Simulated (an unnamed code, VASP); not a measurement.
**Two plane-wave programs on GaAgS2**

```
CELL_PARAMETERS angstrom
-2.87700 2.87700 5.14750
2.87700 -2.87700 5.14750
2.87700 2.87700 -5.14750
ATOMIC_POSITIONS crystal
Ag 0.75062 0.25622 0.49847
Ag 0.99715 0.99725 0.99184
Ga 0.24358 0.74575 0.49349
Ga 0.51478 0.50363 0.01678
S 0.17262 0.62199 0.05368
S 0.87504 0.81929 0.44583
S 0.56660 0.12014 0.94494
S 0.37905 0.42457 0.56602
```

Change from the starting cell: atoms moved at random, drawn with an rms of 0.05 Å.

Alike in both runs: task single point; functional PBE; k mesh 7 × 7 × 7; occupations fermi-dirac, width 0.05 eV; no spin polarisation.

```csv
,VASP,unnamed code
version,VASP 6.6.1,unnamed code
potentials or method,"VASP PAW PBE potentials, release 64 (Ag, Ga_d, S)",unnamed-code PAW
plane-wave cutoff (eV),520,420
valence electrons in the cell,72,88
```

|  | VASP | unnamed code | unnamed code less VASP |
| --- | --- | --- | --- |
| gap on the k mesh at the Fermi level (eV) | 1.41 | 1.40 | -0.009 |
| least direct gap on the mesh (eV) | 1.41 | 1.40 | -0.009 |
| pressure (GPa) | 4.2 | 4.3 | +0.12 |
| largest component of the traceless stress (GPa) | 1.38 | 1.41 | +0.029 |
| rms of the force components (eV/Å) | 0.593 | 0.600 | +0.0070 |

Atom by atom the forces differ by 0.008 eV/Å (rms over components). The functional is the same, so the differences come from potentials, cutoffs and numerics. The two sets of potentials don't hold the same shells in valence.

Caveats: odd divisions of the mesh miss points on the zone boundary, where band edges often lie, so the gap on the mesh can be too wide (unnamed code).

Time and hardware:

- unnamed code: 39 s of wall time on 4 threads of an Arm Neoverse V2, started by `dft run input.yaml --threads 4 --pin off --max-ram 10240MiB --backend cpu --events-out ev --progress --plain --runs-dir out`.

Each time is that of a single run on a host shared with other jobs, which can slow it. A run may also have computed things that aren't shown. The unnamed code was a development build.
